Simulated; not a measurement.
A plane-wave DFT run (scalar-relativistic PAW potentials unless the input names others): input and command.

```yaml
crystal:
  lattice:
    - [4.0583734767, 0.0, 0.0]
    - [-2.0291867383, 3.5146545288, 0.0]
    - [0.0, 0.0, 26.5977682374]
  atoms:
    - { symbol: Sn, position: [0.3333333333, 0.6666666667, 0.2804909423] }
    - { symbol: S, position: [0.6666666667, 0.3333333333, 0.3313396813] }
    - { symbol: Sn, position: [0.0, 0.0, 0.4096636715] }
    - { symbol: S, position: [0.3333333333, 0.6666666667, 0.4605476239] }
    - { symbol: Sn, position: [0.6666666667, 0.3333333333, 0.5397638479] }
    - { symbol: S, position: [0.0, 0.0, 0.5901190614] }
    - { symbol: Sn, position: [0.3333333333, 0.6666666667, 0.6704599484] }
    - { symbol: S, position: [0.6666666667, 0.3333333333, 0.7176152233] }
basis:
  ecutwfc: 420
kpoints:
  mp_grid: { grid: [9, 9, 1] }
hamiltonian:
  xc: pbesol
scf:
  occupations: { method: gaussian, width: 0.05 }
  conv_thr: 60
  max_iter: 75
output:
  forces: true
  eigenvalues: true
efield:
  axis: 3
  dipole_correction: true
  ramp_width: 0.04
```

```bash
dft run input.yaml --threads 1 --pin off --max-ram 2560MiB --backend cpu --events-out ev --progress --plain --runs-dir out
```

What will the program do with this input?

The program refuses it, because of a keyword of another program (scf.conv_thr: not typed → 60). Without that key it is accepted.

Abridged log:
```
Error: YAML parse error: error: line 23 column 3: unknown field `conv_thr`, expected one of max_iter, algorithm, n_extra_bands, self_checks, convergence, lower_state_search, omitted_lower_state_checks, lower_solution_reach, mixing, occupations, eigensolver, initial_density, exx
  --> <input>:23:3
   |
21 | scf:
22 |   occupations: { method: gaussian, width: 0.05 }
23 |   conv_thr: 60
   |   ^ unknown field `conv_thr`, expected one of max_iter, algorithm, n_extra_bands, self_checks, convergence, lower_state_search, omitted_lower_state_checks, lower_solution_reach, mixing, occupations, eigensolver, initial_density, exx
24 |   max_iter: 75
25 | output:
   |
```